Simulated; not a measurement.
## Sc on an Al site in AlN

Computed with a plane-wave PAW code (scalar-relativistic, PAW set soft_2): PBE, no spin polarisation, 420 eV cutoff, k-mesh 2×2×2 shifted by half a step.

The relaxed host crystal (Kohn–Sham gap 4.03 eV):

```yaml
crystal:
  lattice:
    - [3.13020, 0.00000, 0.00000]
    - [-1.56510, 2.71084, 0.00000]
    - [0.00000, 0.00000, 5.01802]
  atoms:
    - { symbol: Al, position: [0.66667, 0.33333, 0.49923] }
    - { symbol: Al, position: [0.33333, 0.66667, 0.99923] }
    - { symbol: N, position: [0.66667, 0.33333, 0.88077] }
    - { symbol: N, position: [0.33333, 0.66667, 0.38077] }
```

Supercell of 36 atoms, rows of the matrix [[-2,-1,1],[1,-1,1],[1,2,1]] times the cell vectors; Sc on an Al site at (0.667, 0.333, 0.499) in fractions of the cell above. Atoms are relaxed at the host's cell.

Distances from the Sc atom (Å), by shell of the perfect crystal:

| shell | perfect crystal | relaxed, charge 0 |
| --- | --- | --- |
| 4 N | 1.91 | 2.05 (2.04 to 2.08) |
| 6 Al | 3.09 | 3.13 (3.09 to 3.16) |
| 1 N | 3.10 | 3.01 |
| 6 Al | 3.13 | 3.16 |

```json
{"charge": "0", "gap of the cell on the mesh (eV)": "4.81", "carriers": "none in the bands"}
```

On this mesh the host's own supercell has a gap of 5.22 eV.

Formation energy of the neutral defect: 0.13 eV, taking atoms from and to the elements' standard states (no corrections for gases), so it belongs to those chemical potentials alone.

Caveats: semilocal functionals make gaps too small, which shifts levels too; small supercell, so energies and levels can be off by tenths of an eV; the atoms kept the symmetry of the start, so a distorted state could lie lower.

Scandium replaces aluminium as an isovalent cation: both are trivalent in nitrides, which explains why the neutral cell has no carriers in its bands. The main structural effect is one of size. The four nearest N atoms move out from 1.91 to an average of 2.05 Å, while the surrounding Al shells shift much less, so most of the misfit is taken up by the first shell. The next N atom goes the other way, from 3.10 to 3.01 Å. It remains far too distant for a normal Sc–N bond, but the approach suggests the preference of Sc for higher coordination, as in rock-salt ScN.

The gap on the common mesh falls from 5.22 to 4.81 eV, probably because empty Sc 3d states mix into the lower conduction bands. Both values exceed the host's 4.03 eV gap, since the shifted mesh misses the band minimum at the zone centre, so the drop doesn't establish a Sc level inside the true gap. Whether Sc would stay dissolved rather than separate as ScN isn't shown.

Timing: 4 of the runs behind this (inputs of 4 to 36 atoms) took 1.1 to 12 s of wall time each, on 8 threads of Arm Neoverse V1. For example: PBE cell relaxation (4 atoms), 1.7 s; PBE single point (36 atoms), 2.3 s; PBE relaxation (36 atoms), 12 s. Launch command: `dft run input.yaml --threads 8 --pin off --max-ram 16384MiB --backend cpu --events-out ev --progress --plain --runs-dir out`. This isn't a like-for-like benchmark. The machines were shared, so the times are rough. The program was a development build.
